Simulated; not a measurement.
# Debugging a calculation of Hf2Si

Intended: Hf2Si, PBEsol, plane waves and PAW. The input:

```yaml
crystal:
  lattice:
    - [-3.275352224, 3.275352224, 2.582823393]
    - [3.275352224, -3.275352224, 2.582823393]
    - [3.275352224, 3.275352224, -2.582823393]
  atoms:
    - { symbol: Hf, position: [1.0251, 2.2503, 2.5828] }
    - { symbol: Hf, position: [2.2503, -1.0251, 2.5828] }
    - { symbol: Hf, position: [2.2503, 1.0251, 0.0] }
    - { symbol: Hf, position: [1.0251, 4.3004, 0.0] }
    - { symbol: Si, position: [0.0, 0.0, 3.8742] }
    - { symbol: Si, position: [0.0, 0.0, 1.2914] }
basis:
  ecutwfc: 420
kpoints:
  mp_grid: { grid: [6, 6, 6] }
hamiltonian:
  xc: pbesol
scf:
  occupations: { method: gaussian, width: 0.1 }
  max_iter: 88
output:
  forces: true
  stress: true
  eigenvalues: true
```

Command:

```bash
dft run input.yaml --threads 1 --pin off --max-ram 2560MiB --backend cpu --events-out ev --progress --plain --runs-dir out
```

Output, shortened (HF is the Harris–Foulkes energy, dr2 the density residual in eV):

```text
Pseudopotential: Hf, paw, valence charge 26, recommended cutoff 420 eV (normal)
Pseudopotential: Si, paw, valence charge 4, recommended cutoff 420 eV (normal)
Crystal: 6 atoms, lattice volume = 110.833 Å³
Basis set: ecut = 420 eV, 2153 PW (Γ), exchange–correlation on 72×72×72 points (8 copies of the dense FFT grid, shifted against one another)
Bands: 68, of which v1, the nominal top of the filled ones, is band 56 counted from 1 (55 counted from 0)
Symmetry: 1 space group operations
Space group: P1 (ITA 1), of the structure as read, at distance tolerance 4.8e-5 Å
k-points: 112 of 216 (time reversal used)
PAW frozen core: Hf, regenerated for the run's functional, and the local potential with it (the file was generated under x = pbe(κ = 0.804, μ = 0.2195), c = pbe(β = 0.0667))
PAW frozen core: Si, regenerated for the run's functional, and the local potential with it (the file was generated under x = pbe(κ = 0.804, μ = 0.2195), c = pbe(β = 0.0667))
Initial density: superposition of atomic densities, corrected by the library's trained network
SCF iter   1: HF=-64225.695632 eV  Δρ=1.16e0  dr2=2.88e3
SCF iter   2: HF=-64950.012824 eV  Δρ=2.34e0  dr2=6.69e3  recentre
SCF iter   3: HF=-63896.425760 eV  Δρ=6.83e-1  dr2=9.03e2
SCF iter   4: HF=-63617.969847 eV  Δρ=3.36e-1  dr2=1.46e2
   ...
SCF iter  14: HF=-63550.812995 eV  Δρ=4.07e-5  dr2=1.65e-6
SCF iter  15: HF=-63550.812995 eV  Δρ=1.45e-5  dr2=2.57e-7
SCF iter  16: F=-63550.812995 eV  HF=-63550.812995 eV  Δρ=5.52e-6  dr2=2.88e-8
SCF 1 converged in 16 iterations: F = -63550.812995 eV  dr2 = 2.88e-8
SCF converged after 16 iterations
Free energy (F): -63550.812995 eV
E sigma→0 (E₀):  -63550.799027 eV
Entropy (-TS):   -0.027937 eV (-4.656 meV/atom)
Fermi energy:    17.218381 eV
--- Forces (eV/Å), atoms counted from 1 ---
  atom   1  Hf    30.02833651    -6.77316319     4.78373348
  atom   2  Hf   -12.79474346    19.29352664     2.54491852
  atom   3  Hf   -41.99198168   147.99682966    46.82967520
  atom   4  Hf    62.60400525   -20.38043405    18.39537502
  atom   5  Si   -10.53329145  -119.62008346   -71.30001657
  atom   6  Si   -27.31218713   -20.51702901    -1.25362764
--- Stress (GPa, compression-positive) ---
      244.127387     -92.846333     -10.793839
      -92.846335     331.096867      37.812837
      -10.793837      37.812837      56.799630
  P = ⅓ Tr σ = 210.6746 GPa (2106.746 kbar)
```

Problem. The run finished without an error. What is wrong all the same?

Solution. The fault is Cartesian positions typed as fractional ones. The positions, taken modulo the cell, no longer form the crystal. The cure is fractional positions.

The change to the input (which also takes the mesh and iteration limit of the reference run):

```diff
 crystal:
   atoms:
-    - { symbol: Hf, position: [1.0251, 2.2503, 2.5828] }
-    - { symbol: Hf, position: [2.2503, -1.0251, 2.5828] }
-    - { symbol: Hf, position: [2.2503, 1.0251, 0.0] }
-    - { symbol: Hf, position: [1.0251, 4.3004, 0.0] }
-    - { symbol: Si, position: [0.0, 0.0, 3.8742] }
-    - { symbol: Si, position: [0.0, 0.0, 1.2914] }
+    - { symbol: Hf, position: [0.84351362, 0.65648638, 0.5] }
+    - { symbol: Hf, position: [0.34351362, 0.84351362, 0.18702724] }
+    - { symbol: Hf, position: [0.15648638, 0.34351362, 0.5] }
+    - { symbol: Hf, position: [0.65648638, 0.15648638, 0.81297276] }
+    - { symbol: Si, position: [0.75, 0.75, 0.0] }
+    - { symbol: Si, position: [0.25, 0.25, 0.0] }
 kpoints:
-  mp_grid: { grid: [6, 6, 6] }
+  mp_grid: { grid: [10, 10, 10] }
 scf:
-  max_iter: 88
```

Result of the mended run: a pressure of -2.40 GPa, a largest force of 0.044 eV/Å, no gap. The faulty run's energy lay 14.84 eV per atom higher.

The mended run took 80 s on 1 thread of Intel(R) Xeon(R) Processor @ 2.50GHz (Skylake/Cascade Lake) (shared host), peak memory 0.77 GiB.